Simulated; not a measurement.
Input and command of a calculation (plane waves; scalar-relativistic PAW potentials unless the input names others):

```yaml
crystal:
  lattice:
    - [0.0, 4.3124976225, 4.3124976225]
    - [4.3124976225, 0.0, 4.3124976225]
    - [4.3124976225, 4.3124976225, 0.0]
  atoms:
    - { symbol: Ti, position: [0.8565664055, 0.3811445315, 0.3811445315] }
    - { symbol: Ti, position: [0.3811445315, 0.3811445315, 0.3811445315] }
    - { symbol: Ti, position: [0.3811445315, 0.3811445315, 0.8565664055] }
    - { symbol: Ti, position: [0.8688554685, 0.3934335945, 0.8688554685] }
    - { symbol: Ti, position: [0.8688554685, 0.8688554685, 0.8688554685] }
    - { symbol: Ti, position: [0.3934335945, 0.8688554685, 0.8688554685] }
    - { symbol: Ti, position: [0.8688554685, 0.8688554685, 0.3934335945] }
    - { symbol: Ti, position: [0.3811445315, 0.8565664055, 0.3811445315] }
    - { symbol: C, position: [0.625, 0.625, 0.625] }
    - { symbol: C, position: [0.125, 0.625, 0.625] }
    - { symbol: C, position: [0.625, 0.625, 0.125] }
    - { symbol: C, position: [0.625, 0.125, 0.625] }
basis:
  ecutwfc: 420
kpoints:
  mp_grid: { grid: [8, 8, 8] }
hamiltonian:
  xc: pbe
  pseudopotentials: { kind: nc }
scf:
  occupations: { method: gaussian, width: 0.1 }
  max_iter: 60
output:
  forces: true
  eigenvalues: true
  stress: true
magnetization:
  spin_polarized: true
  spin_orbit: true
```

```bash
dft run input.yaml --threads 2 --pin off --max-ram 5120MiB --backend cpu --events-out ev --progress --plain --runs-dir out
```

**Question.** What will the program do with this input?

**Answer.** The program refuses it, because of spin-orbit coupling on scalar files and without noncollinear: true (magnetization: not typed → {"spin_polarized": true, "spin_orbit": true}; hamiltonian.pseudopotentials: not typed → {"kind": "nc"}). Without those keys it is accepted.

Abridged log:
```
Error: 2 input errors — fix all and re-run
  1. inconsistent input (magnetization.spin_orbit, magnetization.noncollinear): true requires noncollinear: true — spin–orbit coupling acts on 2-spinor wavefunctions; set both flags
  2. inconsistent input (magnetization.spin_orbit, hamiltonian.pseudopotentials.kind): true requires a fully-relativistic hamiltonian.pseudopotentials.kind (nc_fr or paw_fr), or kind: all_electron without datasets and paw, which then solves Dirac's equation on LAPW. paw_fr resolves this project's PAW files (source: dft) by j as it reads them
```